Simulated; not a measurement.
# AgI: stress in a strained cell, part 2 of 2

AgI is deformed so: zz strain of -3 %. What stress and forces result, by LAPW, PAW and all-electron datasets made for the crystal?

DFT PBEsol; a database cell (COD). «Crystal datasets» are all-electron PAW datasets made for this crystal.

### 5 All-electron PAW on datasets made for the crystal

input.yaml

```yaml
crystal:
  lattice:
    - [4.58, 0.0, 0.0]
    - [0.0, 4.58, 0.0]
    - [0.0, 0.0, 5.82]
  atoms:
    - { symbol: Ag, position: [0.0, 0.0, 0.0] }
    - { symbol: Ag, position: [0.5, 0.5, 0.0] }
    - { symbol: I, position: [0.5, 0.0, 0.3] }
    - { symbol: I, position: [0.0, 0.5, 0.7] }
kpoints:
  mp_grid: { grid: [5, 5, 4] }
scf:
  occupations: { method: fermi_dirac, width: 0.01 }
hamiltonian:
  xc: pbesol
  pseudopotentials: { kind: all_electron, datasets: crystal }
output:
  forces: true
  stress: true
  eigenvalues: true
  efg: { contact_densities: true }
```

The run is started by

```bash
dft run input.yaml --threads 1 --pin off --max-ram 6144MiB --backend cpu --events-out ev --progress --plain --runs-dir out
```

The log of the run:

```text
hamiltonian.pseudopotentials.datasets: crystal makes datasets for this crystal and solves the spheres of its atoms anew in each pass: cutoff 240.0 eV, the density's 960.0 eV; for an error of 0.50 meV an atom under PBE, 2.0 meV for the cell; an energy difference from a run of another recipe may be off by several times the error for the cell, under r2SCAN by more, where some 0.1 meV an atom stays at smaller errors; Ag in spheres of 1.376 Å, 11 of its electrons in bands, 8 on its site; I in spheres of 1.376 Å, 7 of its electrons in bands, 10 on its site; only band paths and densities of states list, in semicore columns, the levels of the semicore shells that are solved separately: 4s of Ag, 4p of Ag, 4d of I
Ag, I: output.efg is read without spin–orbit coupling, which moves field gradients at and beside such atoms by some per cent and up to a factor of two; PAW files take it under magnetization.noncollinear and magnetization.spin_orbit
Engine: dft
Pseudopotentials: kind: all_electron
Pseudopotential: Ag, paw, valence charge 19, recommended cutoff 240 eV (normal), Koelling and Harmon's equation, gaussian nucleus
Pseudopotential: I, paw, valence charge 17, recommended cutoff 240 eV (normal), Koelling and Harmon's equation, gaussian nucleus
Functional definition: PBEsol
  exchange = pbesol_x
  correlation = pbesol_c
Crystal: 4 atoms, lattice volume = 122.083 Å³
Basis set: ecut = 240 eV, 1019 PW (Γ), exchange–correlation on 48×48×60 points (8 copies of the dense FFT grid, shifted against one another)
Bands: 22, of which v1, the nominal top of the filled ones, is band 18 counted from 1 (17 counted from 0)
Symmetry: 16 space group operations
Space group: P4/nmm (ITA 129), of the structure as read, at distance tolerance 5.0e-5 Å
k-points: 18 of 100
Non-local potential: Ag, projectors of the file, l = 0: 1, l = 1: 1, l = 2: 2
Non-local potential: I, projectors of the file, l = 0: 1, l = 1: 1
PAW form: soft (Blöchl's): semilocal exchange-correlation on the pseudo side does not see the compensation charge
PAW one-centre angular grid: Ag, 590 points (default); XC on its mesh's 1875 points in the sphere
PAW one-centre angular grid: I, 110 points (default); XC on its mesh's 1859 points in the sphere
Initial density: superposition of atomic densities (neutral atoms: chi_scale 0, normalization atom)
Initial wavefunctions: pseudopotential atomic-orbital guess
Functional: x = pbesol(κ = 0.804, μ = 0.12345679012345678), c = pbesol(β = 0.046)
iter 1 solved again at ethr=3.46e-3 eV; its pass at ethr=1.00e-1 eV (dr2=1.25e0 eV) is discarded
SCF iter   1: F=—  HF=-676299.582522 eV  |F-HF|=—  |Δ(HF+E_count)|=         —  Δρ=2.46e-2  dr2=1.08e0  ethr=3.46e-3  ⟨swp⟩=4.9  Hψ=2164  notcnv=0
preconditioner: auto → Resta (q_TF=auto, 2.226 Å⁻¹)  ε∞=7.7  [insulator: Δε(μ)=0.998 eV  Ē_g=7.793 eV  σ=0.010 eV  W_gap=1.00  n_scr=28 (ndim 8)  ℏωp=20.2 eV  f_vac=0.003  D(μ)=0.00/eV (n_scr^D=0)  ε∞_Penn≈7.7]
SCF iter   2: F=—  HF=-676299.343337 eV  |F-HF|=—  |Δ(HF+E_count)|=   2.39e-1  Δρ=8.15e-3  dr2=1.09e-1  ethr=3.01e-3  ⟨swp⟩=3.1  Hψ=863  notcnv=0
SCF iter   3: F=—  HF=-676299.306067 eV  |F-HF|=—  |Δ(HF+E_count)|=   3.73e-2  Δρ=3.78e-3  dr2=2.08e-2  ethr=3.02e-4  ⟨swp⟩=3.6  Hψ=1060  notcnv=0  defer=5
SCF iter   4: F=—  HF=-676299.308003 eV  |F-HF|=—  |Δ(HF+E_count)|=   1.94e-3  Δρ=2.12e-3  dr2=4.74e-3  ethr=5.79e-5  ⟨swp⟩=3.3  Hψ=1105  notcnv=0  defer=3
SCF iter   5: F=—  HF=-676299.309206 eV  |F-HF|=—  |Δ(HF+E_count)|=   1.20e-3  Δρ=1.08e-3  dr2=1.27e-3  ethr=1.32e-5  ⟨swp⟩=2.5  Hψ=801  notcnv=0  defer=5
iter 6 solved again at ethr=1.10e-7 eV; its pass at ethr=3.52e-6 eV (dr2=3.96e-5 eV) is discarded
SCF iter   6: F=—  HF=-676299.309224 eV  |F-HF|=—  |Δ(HF+E_count)|=   1.84e-5  Δρ=1.65e-4  dr2=4.04e-5  ethr=1.10e-7  ⟨swp⟩=3.1  Hψ=1800  notcnv=0  defer=2
SCF iter   7: F=—  HF=-676299.309273 eV  |F-HF|=—  |Δ(HF+E_count)|=   4.92e-5  Δρ=9.33e-5  dr2=1.11e-5  ethr=1.10e-7  ⟨swp⟩=2.9  Hψ=752  notcnv=0  defer=2
SCF iter   8: F=—  HF=-676299.309279 eV  |F-HF|=—  |Δ(HF+E_count)|=   5.66e-6  Δρ=1.97e-5  dr2=6.85e-7  ethr=3.08e-8  ⟨swp⟩=3.1  Hψ=816  notcnv=0  defer=1
SCF iter   9: F=—  HF=-676299.309280 eV  |F-HF|=—  |Δ(HF+E_count)|=   6.26e-7  Δρ=9.94e-6  dr2=2.00e-7  ethr=1.90e-9  ⟨swp⟩=3.1  Hψ=972  notcnv=0  defer=1
SCF iter  10: F=-676299.309280 eV  HF=-676299.309280 eV  |F-HF|=1.28e-8  |Δ(HF+E_count)|=   8.46e-8  Δρ=3.02e-6  dr2=2.09e-8  ethr=5.56e-10  ⟨swp⟩=3.1  Hψ=786  notcnv=0  defer=1
SCF 1 converged in 10 iterations: F = -676299.309280 eV  dr2 = 2.09e-8
  Residual-converged pass: ⟨swp⟩=3.4  Hψ=1033  notcnv=0  max |occ|·‖R‖ = 6.6e-6 eV (tolerance 6.7e-6 eV)  dr2=2.14e-8  dr2_onsite=3.56e-9  max |Δocc| = 0.0e0
SCF converged after 10 iterations
Free energy (F): -676299.309280 eV
Harris-Foulkes:  -676299.309280 eV  (|F-HF|=1.28e-8)
Internal energy: -676299.309280 eV  (E = F + TS)
E sigma→0 (E₀):  -676299.309280 eV
Past the cutoff: the bands carry plane waves up to 1.75 times it, of which those up to 1.5 times it add -0.000357 eV an atom, each by itself; the spheres take 0.000446 eV an atom off the energy for waves past 1.75 times it
By the cutoff:   a pressure is off by up to 0.007 GPa (1.2 times the spheres' own share and the shells' term, over an atom's volume, and 0.004 GPa: a bound that held against runs at twice the plane waves)
Past the cutoffs: a stress includes 0.0016 GPa for waves and charges beyond them, in addition to the slope of what the spheres take
In the spheres:  the bands' charges fall short by 9.7e-7 e at most (sound up to 1e-3), those of shells solved beside the bands by 1.8e-7 e (sound up to 5e-4)
Fermi energy:    10.220951 eV
--- Per-component energies (eV) ---
  The terms above E_closure are by the made datasets' own strengths, without shells solved beside the bands.
--- Forces (eV/Å), atoms counted from 1 ---
  atom   1  Ag     0.00000000     0.00000000     0.00000000
  atom   2  Ag     0.00000000     0.00000000     0.00000000
  atom   3  I      0.00000000     0.00000000    -0.24503270
  atom   4  I      0.00000000     0.00000000     0.24503270
  max |Σ_I F_I| component: 8.67e-19 eV/Å
--- Stress (GPa, compression-positive) ---
       -1.512269       0.000000       0.000000
        0.000000      -1.512269       0.000000
        0.000000       0.000000      -0.545467
  P = ⅓ Tr σ = -1.1900 GPa (-11.900 kbar)
  It holds what live shells' own plane waves past their cutoff add
--- PAW observables at the nuclei: V_zz in 10²¹ V/m², potentials from the cell's mean, atoms counted from 1 ---
  atom   1  Ag V_zz =    -0.300842   η = 0.0000   by run symmetry: allowed
            electrostatic potential = -7473.171809 V   contact ρ = 946951.157048 e/Å³
  atom   2  Ag V_zz =    -0.300842   η = 0.0000   by run symmetry: allowed
            electrostatic potential = -7473.171809 V   contact ρ = 946951.157048 e/Å³
  atom   3  I  V_zz =    +8.593058   η = 0.0000   by run symmetry: allowed
            electrostatic potential = -8886.920140 V   contact ρ = 1601483.781261 e/Å³
  atom   4  I  V_zz =    +8.593058   η = 0.0000   by run symmetry: allowed
            electrostatic potential = -8886.920140 V   contact ρ = 1601483.781261 e/Å³
--- Band table (eV; the first three rows and the last of 18) ---
  k-point 0: bands = ["-3.3359", "-2.6377", "4.7341", "5.3555", "5.3555", "5.3623", "5.6004", "5.9893", "5.9893", "6.6287", "6.8531", "6.9727", "7.2912", "7.6030", "7.6030", "8.8375", "9.6276", "9.6276", "10.8074", "12.7342"]
  k-point 1: bands = ["-3.2512", "-2.7316", "4.7674", "5.2519", "5.2519", "5.2523", "5.6010", "6.0809", "6.0809", "6.6456", "6.8530", "6.9328", "7.2912", "7.8258", "7.8258", "8.6423", "9.3171", "9.3171", "11.6882", "12.9186"]
  k-point 2: bands = ["-3.1104", "-2.8815", "4.8534", "5.0914", "5.1717", "5.1717", "5.6015", "6.1447", "6.1447", "6.6627", "6.8529", "6.8741", "7.2912", "8.2161", "8.2161", "8.5638", "8.8488", "8.8488", "13.0075", "13.2946"]
  k-point 17: bands = ["-2.8169", "-2.7913", "5.0761", "5.2756", "5.6253", "5.6450", "5.8890", "5.8902", "6.2270", "6.2645", "6.5665", "6.6574", "6.6872", "6.7243", "7.2533", "7.7663", "7.9204", "8.3994", "13.7067", "14.1774"]
```

It took 11 s on 1 thread of Intel Xeon Platinum 8488C (Sapphire Rapids), shared host; peak memory 0.58 GiB.

This run gives: pressure -1.19 GPa; gap on the k mesh 1.18 eV; largest force 0.245 eV/Å; Vzz Ag1 -0.30 (η = 0.00), I3 8.59 (η = 0.00) (10²¹ V/m²).

### 6 Side by side

Stress (GPa, compression positive):

```
          method     xx     yy     zz    yz    xz    xy
            LAPW  -1.51  -1.51  -0.54  0.00  0.00  0.00
             PAW  -1.52  -1.52  -0.55  0.00  0.00  0.00
crystal datasets  -1.51  -1.51  -0.55  0.00  0.00  0.00
```

Forces (eV/Å):

```
atom  LAPW x  LAPW y  LAPW z  PAW x  PAW y   PAW z  crystal datasets x  crystal datasets y  crystal datasets z
 Ag1   0.000   0.000   0.000  0.000  0.000   0.000               0.000               0.000               0.000
 Ag2   0.000   0.000   0.000  0.000  0.000   0.000               0.000               0.000               0.000
  I3   0.000   0.000  -0.245  0.000  0.000  -0.247               0.000               0.000              -0.245
  I4   0.000   0.000   0.245  0.000  0.000   0.247               0.000               0.000               0.245
```

| method | pressure (GPa) | gap on the k mesh (eV) | largest force (eV/Å) | Vzz Ag1 (10²¹ V/m²) | Vzz I3 (10²¹ V/m²) | SCF cycles, all passes |
| --- | --- | --- | --- | --- | --- | --- |
| LAPW | -1.19 | 1.18 | 0.245 | – | – | 9 |
| PAW | -1.20 | 1.18 | 0.247 | -0.30 | 8.51 | 7 |
| crystal datasets | -1.19 | 1.18 | 0.245 | -0.30 | 8.59 | 10 |

### 7 Outcome

What follows sums up all 2 parts.

| quantity | value |
| --- | --- |
| pressure | LAPW -1.19, PAW -1.20, crystal datasets -1.19 GPa |
| largest shear or deviatoric stress (LAPW) | 0.64 GPa |

**Reading.** The largest part of the stress beyond the pressure is 0.64 GPa in size, in the zz component; the atoms are carried along and not relaxed. No run of the undeformed cell stands beside it, so the pressure holds what the given cell had before the change. Crystal datasets: stress within 0.01 GPa of LAPW, forces within 1 meV/Å. Spin-orbit coupling is left out, though the cell holds I; in elements this heavy it can shift bands and gaps by tenths of an eV.

The gaps are Kohn-Sham values of a semilocal functional, not quasiparticle or optical gaps. Such gaps usually fall short of the measured ones; spin-orbit coupling, left out here, narrows gaps with I, so the two errors partly cancel.
